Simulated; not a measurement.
# TlI: stiffness from a series of strains

```xyz
2
Lattice="4.1980 0.0000 0.0000 0.0000 4.1980 0.0000 0.0000 0.0000 4.1980" Properties=species:S:1:pos:R:3 pbc="T T T"
Tl    0.0000    0.0000    0.0000
I     2.0990    2.0990    2.0990
```

Atom numbers follow the list: Tl1, I2.

The cell is COD entry 9008795, as deposited and not checked against the literature; nothing was relaxed.

Spin–orbit coupling is left out, though it moves levels of the heavy atoms by tenths of an eV or more.

The calculation used DFT, LDA, all-electron LAPW, scalar-relativistic.

The runs use a Γ-centred 6×6×6 k mesh, Fermi–Dirac smearing of 0.03 eV, basis error target 0.5 meV/atom, no spin polarisation.

The strain is applied along the Cartesian axes of the cell as listed (γ is the engineering shear, twice εxy = εyz = εzx). Fractional coordinates are held (clamped ions).

σ is the change of stress from the unstrained cell, whose pressure is -2.13 GPa (positive in compression); in σ tension is positive, so slopes are stress–strain coefficients at that pressure.

Only quantities that a quadratic follows smoothly over the whole series are listed; rougher ones are left out.

| γ | σxy (GPa) |
| --- | --- |
| -0.0200 | -0.12 |
| -0.0100 | -0.05 |
| 0.0000 | 0.00 |
| 0.0200 | 0.07 |

Question: Fit the series and read off the stiffness at zero strain.

Answer: Least-squares fits y = p0 + p1 x + p2 x² to the rows give σxy (GPa): p1 = 4.72, p2 = -66. So C44 (clamped ions) = 5 GPa.

Question: One run, at γ = 0.0100, is withheld. Predict its row.

Answer: The fits give 0.04; the run gave 0.04.

Timing: 5 timed runs behind this (inputs of 2 atoms) took 14 to 29 s of wall time each (median 16 s), on one thread of Arm Neoverse V2. Launch command: `dft run input.yaml --threads 1 --pin off --max-ram 3072MiB --backend cpu --events-out ev --progress --plain --runs-dir out`. The hosts were shared with other jobs. The program was a development build.
